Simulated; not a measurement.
## Al$_{3}$Cu (P4/mmm), an elastic constant from a strain scan

Computed with an electronic-structure code, DFT PBEsol, scalar-relativistic, plane waves, PAW. The runs took a 420 eV cutoff, a Γ-centred 18×18×6 mesh and Gaussian smearing (0.15 eV). No spin polarisation. Energies are free energies at this smearing, counted from the undisturbed cell; pressure is positive in compression.

Reference structure (relaxed at this level; it needn't be the usual structure):

```
Al Cu
1.0
     2.77968    0.00000    0.00000
     0.00000    2.77968    0.00000
     0.00000    0.00000    7.60296
Al Cu
3 1
Direct
  0.00000 0.00000 0.50000
  0.50000 0.50000 0.22069
  0.50000 0.50000 0.77931
  0.00000 0.00000 0.00000
```

The cell is strained by ε times the Voigt pattern (0, 0, 0, 0, 1, 0) (xx, yy, zz, yz, xz, xy; engineering shear) with fractional coordinates fixed. The cell holds 4 atoms in V0 = 58.75 Å³. The stress column is τ = (1/V0) dE/dε, got from the stress tensor σ (compression positive) at each point as −det(1 + εP) σ : P(1 + εP)⁻¹, with P the pattern as a tensor.

| ε | ΔE (meV/atom) | τ (GPa) |
| --- | --- | --- |
| -0.0525 | 6.951 | -2.887 |
| -0.0450 | 5.092 | -2.514 |
| -0.0375 | 3.506 | -2.093 |
| -0.0300 | 2.218 | -1.651 |
| -0.0225 | 1.234 | -1.215 |
| -0.0150 | 0.544 | -0.796 |
| -0.0075 | 0.135 | -0.394 |
| 0.0000 | 0.000 | 0.000 |
| 0.0075 | 0.135 | 0.394 |
| 0.0150 | 0.544 | 0.796 |
| 0.0225 | 1.234 | 1.215 |
| 0.0300 | 2.218 | 1.651 |
| 0.0375 | 3.506 | 2.093 |
| 0.0450 | 5.092 | 2.514 |
| 0.0525 | 6.951 | 2.887 |
| 0.0600 | ? | ? |

Question: Which combination of elastic constants does this scan measure, and how large is it?

Answer: For small ε, τ = τ0 + Kε with K = pᵀCp, which for this pattern is C55 in the Cartesian frame shown. The parabola through τ at ε = -0.0075, 0 and 0.0075 has slope K = 52 GPa at zero. The energies per cell, E = NΔE, of the same two points give K = 2[E(ε₊)/ε₊ − E(ε₋)/ε₋]/[(ε₊ − ε₋)V0] = 52 GPa, in agreement. These are clamped-ion values.

Question: Predict the withheld row at ε = 0.0600 from the harmonic law, and compare.

Answer: ΔE = V0(τ0 ε + Kε²/2)/N = 8.661 meV/atom and τ = 3.15 GPa. The calculation gives 9.051 meV/atom and 3.22 GPa, a miss of 4.5 % of the harmonic energy, so the harmonic law still holds here.

Forces appear on the atoms along this scan, and letting them relax would lower the energy and soften the response. In a metal these slopes depend on the k mesh and the smearing.

Timing: 9 of the runs behind this (PBEsol single point; inputs of 4 atoms) took 36 to 90 s of wall time each (median 63 s), on 1 to 2 threads of AMD EPYC (Zen 3) or Arm Neoverse N1. Launch command of the longest: `dft run input.yaml --threads 1 --pin off --max-ram 2560MiB --backend cpu --events-out ev --progress --plain --runs-dir out`. The hosts were shared with other jobs. The program was a development build.
